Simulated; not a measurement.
Crystal: CaMg2Bi2.

```
Bi Ca Mg
1.0
     4.73000    0.00000    0.00000
    -2.36500    4.09630    0.00000
     0.00000    0.00000    7.68000
Bi Ca Mg
2 1 2
Direct
  0.66667 0.33333 0.75780
  0.33333 0.66667 0.24220
  0.00000 0.00000 0.00000
  0.66667 0.33333 0.37010
  0.33333 0.66667 0.62990
```

Base run:

```yaml
Program: an electronic-structure code
Functional: PBE
Potentials_or_basis: built-in PAW
Cutoff: "420 eV (not typed: the program's choice for these potentials)"
k_mesh: 7 × 7 × 4
Occupations: fermi-dirac, width 0.05 eV
Spin: no spin polarisation
```

Its results: band gap on the k mesh 0.56 eV, direct; pressure 1.3 GPa; largest force 0.150 eV/Å.

**Question.** The run is repeated on the same cell with these changes: functional from PBE to LDA. What comes out?

**Answer.** Band gap on the k mesh 0.47 eV, direct; pressure -1.7 GPa; largest force 0.102 eV/Å.

LDA binds more tightly than PBE, so the same cell stands under less pressure.

Caveats: spin-orbit coupling is left out, which as a rule narrows the gap of such compounds by several tenths of an eV; the PAW data sets come from PBE, with cores solved anew for the run's functional, which leaves a small shift of forces and pressure (some runs).

Wall times with 5 atoms in the input: PBE band structure, 8.9 s; LDA band structure, 13 s. They ran on 2 threads of Intel Xeon Platinum 8488C (Sapphire Rapids). The times give a sense of scale, and aren't a controlled comparison. The hosts were shared with other jobs. The program was a development build.
